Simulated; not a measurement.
Task: a point defect in a supercell of Mo, space group Im-3m, with the program, Python API. Give the script and its output. Settings (first run): PBE, PAW, cutoff 550 eV, 1×2×2 k-points, cold smearing of 0.05 eV.

```
CELL_PARAMETERS angstrom
-1.57342 1.57342 1.57342
1.57342 -1.57342 1.57342
1.57342 1.57342 -1.57342
ATOMIC_POSITIONS crystal
Mo 0.00000 0.00000 0.00000
```

Script `mo_defect.py`:
```python
"""Point defect (substitution) in Mo."""

import dft
from ase import Atoms
import numpy as np

CUTOFF = 550
SMEARING = "Marzari-Vanderbilt"
SMEARING_WIDTH = 0.05
K_LENGTH = 10
XC = "pbe"
MAX_ITERATIONS = 60

atoms = Atoms(
    ["Mo"],
    scaled_positions=[
        (0.0, 0.0, 0.0),
    ],
    cell=[
        (-1.57342, 1.57342, 1.57342),
        (1.57342, -1.57342, 1.57342),
        (1.57342, 1.57342, -1.57342),
    ],
    pbc=True,
)
cell = dft.Crystal.from_ase(atoms)
host = cell.supercell(3, 2, 2)
defective = host.substitution("W", at=(0.0, 0.0, 0.0), replaces="Mo")

def settled(structure):
    return (
        structure.calculation()
        .basis(CUTOFF)
        .occupations(SMEARING, width=SMEARING_WIDTH)
        .kpoints(length=K_LENGTH)
        .functional(XC)
        .pseudopotentials("paw")
        .scf(max_iterations=MAX_ITERATIONS)
        .band_table()
    )


perfect = settled(host).run().report
calculation = settled(defective).forces()
out = calculation.run()
r = out.report

n_host, n_defect = len(perfect["lattice"]["sites"]), len(r["lattice"]["sites"])
print(f"perfect cell: {n_host} atoms, F = {perfect['free_energy_ev']:.4f} eV")
print(f"defect cell:  {n_defect} atoms, F = {r['free_energy_ev']:.4f} eV")
# chemical potentials are still to be added to this difference
print(f"difference {r['free_energy_ev'] - perfect['free_energy_ev']:.4f} eV (no chemical potentials)")

for label, run in (("perfect", perfect), ("defect", r)):
    levels, filled = np.array(run["eigenvalues_ev"][0]), np.array(run["occupations"][0])
    top = int(np.argmin(np.abs(levels - run["fermi_energy_ev"])))
    window = slice(max(top - 3, 0), top + 4)
    print(label, "levels near E_F at the first k-point:", ", ".join(f"{e - run['fermi_energy_ev']:.2f} ({f:.2f})" for e, f in zip(levels[window], filled[window])))

for site in out.lattice.sites:
    print(f"{site.symbol:2s}", " ".join(f"{v:8.4f}" for v in site.position_ang))
```

`python mo_defect.py` gives:
```text
perfect cell: 12 atoms, F = -59471.5788 eV
defect cell:  12 atoms, F = -64900.4176 eV
difference -5428.8388 eV (no chemical potentials)
perfect levels near E_F at the first k-point: -1.02 (2.00), -1.02 (2.00), -0.79 (2.00), -0.79 (2.00), 0.93 (0.00), 0.93 (0.00), 1.37 (0.00)
defect levels near E_F at the first k-point: -1.07 (2.00), -1.01 (2.00), -0.88 (2.00), -0.86 (2.00), 0.90 (0.00), 0.98 (0.00), 1.35 (0.00)
W    0.0000   0.0000   0.0000
Mo   1.5734   1.5734  -1.5734
Mo   1.5734  -1.5734   1.5734
Mo   3.1468   0.0000   0.0000
Mo  -1.5734   1.5734   1.5734
Mo   0.0000   3.1468  -0.0000
Mo   0.0000  -0.0000   3.1468
Mo   1.5734   1.5734   1.5734
Mo  -3.1468   3.1468   3.1468
Mo  -1.5734   4.7203   1.5734
Mo  -1.5734   1.5734   4.7203
Mo   0.0000   3.1468   3.1468
```

Caveats:
- Total energies depend on the potentials; only differences at equal settings carry meaning. A total without «per atom» is that of the whole cell that was run.
- No spin polarisation was allowed.
- The computed bands are complete only to about 1.8 eV above the Fermi level.
- For a metal this mesh is far too coarse, so the numbers only illustrate the procedure.
- The atoms stand at ideal sites; relaxing them can change energy and levels by an eV or more.
- The difference holds no chemical potentials.
- Errors of mesh and smearing per atom add up over the supercell, so the energy can be off by tenths of an eV.
- Each cell's levels count from its own Fermi level and aren't aligned; one k-point can hide that the defect cell is metallic.
- Levels are Kohn-Sham eigenvalues on this mesh, without spin-orbit coupling.
- The supercell is small, so the defect meets its images and the energies aren't those of an isolated defect; a partly filled defect level may also lower its energy by spin or distortion. For a charged cell the difference holds no correction, alignment or term for the electrons' reservoir.
- Finished in 9.2 s on 1 thread of Arm Neoverse V1, on a shared host, peak memory 0.62 GiB.
